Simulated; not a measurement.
**Au: the effect of functional**

Au:

```
Au
1.0
    -1.66824    1.66824    1.66824
     1.66824   -1.66824    1.66824
     1.66824    1.66824   -1.66824
Au
1
Direct
  0.00000 0.00000 0.00000
```

This isn't the form of Au at room conditions, which is fcc.

The cell isn't the ideal one: volume scaled by 1.02.

Alike in all runs:

* Program: an electronic-structure code
* Task: single point
* Potentials or basis: all-electron LAPW, scalar-relativistic
* Cutoff: 247 eV (chosen from the basis error)
* Basis error allowed: 0.001 eV/atom
* k mesh: 11 × 11 × 11
* Occupations: fermi-dirac, width 0.05 eV
* Spin: no spin polarisation

| functional | pressure (GPa) |
| --- | --- |
| LDA | -15.0 |
| PBEsol | -11.0 |
| r2SCAN | ? |

Question: What does the run with functional r2SCAN give?

Answer: Pressure -6.5 GPa.

Timing: 3 timed runs behind this needed 5.5 to 9.1 s of wall time each, on one thread of Arm Neoverse V2. The hosts were shared with other jobs. The program was a development build.
